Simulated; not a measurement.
# YbS: the effect of functional

Crystal: YbS.

```
Yb S
1.0
     0.00000    2.85730    2.85730
     2.85730    0.00000    2.85730
     2.85730    2.85730    0.00000
Yb S
1 1
Direct
  0.50000 0.50000 0.50000
  0.00000 0.00000 0.00000
```

The cell isn't the ideal one: volume scaled by 1.02.

Alike in all runs:

- Program: an electronic-structure code
- Task: single point
- Potentials or basis: all-electron LAPW, scalar-relativistic
- Basis error allowed: 0.001 eV/atom
- k mesh: 8 × 8 × 8
- Occupations: fermi-dirac, width 0.05 eV
- Spin: collinear spin, ferromagnetic start
- Starting moments: [1.0, 0.0] μB

```tsv
functional	cutoff	pressure (GPa)
LDA	227 eV (chosen from the basis error)	-9.4
PBEsol	226 eV (chosen from the basis error)	-7.0
r2SCAN	226 eV (chosen from the basis error)	?
```

What does the run with functional r2SCAN give?

Pressure -4.7 GPa.

Caveats: an open f shell can end in a state above the lowest; the starting moments weren't kept.

Wall times with 2 atoms in the input: LDA single point, 19 s; PBEsol single point, 19 s; r2SCAN single point, 28 s. They ran on 2 threads of Intel Xeon Platinum 8375C (Ice Lake). The times give a sense of scale, and aren't a controlled comparison. The hosts were shared, and the program was a development build.
